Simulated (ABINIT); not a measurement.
Crystal: ZrSeS.

```
Zr Se S
1.0
     3.75002    0.00000    0.00000
    -1.87501    3.24762    0.00000
     0.00000    0.00000    6.23482
Zr Se S
1 1 1
Direct
  0.00000 0.00000 0.01251
  0.66667 0.33333 0.75338
  0.33333 0.66667 0.23411
```

The cell comes from a database or a generator and needn't be the stable form of this composition.

Base run:

```yaml
Program: ABINIT 10.8.3 (patched build)
Functional: PBE
Potentials_or_basis: JTH PAW PBE v2.0
Cutoff: 544 eV
k_mesh: 8 × 8 × 5
Occupations: fermi-dirac, width 0.05 eV
Spin: no spin polarisation
```

Its results: band gap on the k mesh 0.71 eV, indirect (least direct gap 1.27 eV); pressure 0.4 GPa; largest force 0.126 eV/Å.

The run is repeated on the same cell with these changes: functional from PBE to PBEsol. What comes out?

Band gap on the k mesh 0.65 eV, indirect (least direct gap 1.22 eV); pressure -2.5 GPa; largest force 0.174 eV/Å.

PBEsol binds more tightly than PBE, so the same cell stands under less pressure.

Caveats: this functional lacks dispersion, which binds the layers, so the pressure and a relaxed spacing across them are unreliable; the PAW data sets were made with another functional, which shifts forces and pressure a little (some runs).

Wall times with 3 atoms in the input: PBE band structure, 89 s; PBEsol band structure, 1.8 min. They ran on one thread of Intel Xeon Platinum 8488C (Sapphire Rapids). Launch command: `abinit run.abi > log 2>&1`. The times give a sense of scale, and aren't a controlled comparison. The hosts were shared with other jobs, which can slow a run.
